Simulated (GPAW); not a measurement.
Runs of GPAW 26.7.0 on Si2Ni. The structure is cubic, space group Fm-3m (No. 225). Conventional cell: a = 5.406 Å, b = 5.406 Å, c = 5.406 Å, α = 90.00°, β = 90.00°, γ = 90.00°. Ni (site symmetry m-3m) is surrounded by 8 Si at 2.34 Å. Around Si (site symmetry -43m) lie 4 Ni at 2.34 Å. 

```tsv
task	level	potentials or basis	cell	smearing	optimizer	fmax	max steps	convergence	gap on the mesh (eV)	pressure (GPa)	moment (μB)	relaxed volume (Å³/atom)
single point	PBE	GPAW PAW data sets (gpaw-data 1.2.1), pw	as given	gaussian 0.017 eV	-	-	-	-	none	5.3	0.00	-
single point	PBE	GPAW PAW data sets (gpaw-data 1.2.1), pw	as given	gaussian 0.021 eV	-	-	-	-	none	5.3	0.00	-
relaxation of cell and atoms	RPBE+D3(BJ)	the program's PAW data sets (release 1.2.1) made for this functional, pw	relaxed	fermi-dirac 0.05 eV	BFGS	0.02 eV/Å	40	density=1e-05 forces=0.0001	none	0.0	0.00	11.81
single point	PBE	GPAW PAW data sets (gpaw-data 1.2.1), pw	as given	gaussian 0.015 eV	-	-	-	-	none	5.3	0.00	-
relaxation of cell and atoms	PBE+D3(BJ)	GPAW PAW data sets (gpaw-data 1.2.1), pw	relaxed	fermi-dirac 0.05 eV	LBFGS	0.05 eV/Å	60	density=1e-05 forces=0.0001	none	-0.5	0.00	13.17
single point	PBE	GPAW PAW data sets (gpaw-data 1.2.1), pw	as given	gaussian 0.012 eV	-	-	-	-	none	5.3	0.00	-
single point	PBE	GPAW PAW data sets (gpaw-data 1.2.1), pw	as given	gaussian 0.025 eV	-	-	-	-	none	5.3	0.00	-
relaxation of cell and atoms	PBEsol+D3(BJ)	PAW data sets generated in the run's folder for this functional, pw	relaxed	fermi-dirac 0.05 eV	LBFGS	0.02 eV/Å	100	density=1e-05 forces=0.0001	none	0.1	0.00	(a)
```

Alike in all rows: spin collinear, ferromagnetic start; k mesh 9 × 9 × 9; cutoff (eV) 600.

**Question.** Fill in the values left out.

**Answer.** (a) 12.80.

Caveats: the stock nickel data set gives pressures a few GPa off other programs; each step starts from the last one's moments, so a moment once lost doesn't come back (some runs); the real-space grid changes only in steps as the cell moves (some runs); pairwise dispersion overbinds metals, which lowers pressure and volume (some runs); the volume moved by -10 % from the deposited cell, more than functionals usually miss (some runs).

A k mesh can miss the band edges.

A gap of «none» marks a metal or a gap under the smearing width.

Not every run made on this cell is shown here.

Wall-clock times with 3 atoms in the input: PBE single point (5 runs), 50 to 65 s each; PBE+D3(BJ) cell relaxation, 71 s; PBEsol+D3(BJ) cell relaxation, 3.1 min; RPBE+D3(BJ) cell relaxation, 4.2 min. They ran on one thread of Arm Neoverse V1 or Arm Neoverse V2. The times give a sense of scale, and aren't a controlled comparison. The hosts were shared, so the times are rough.
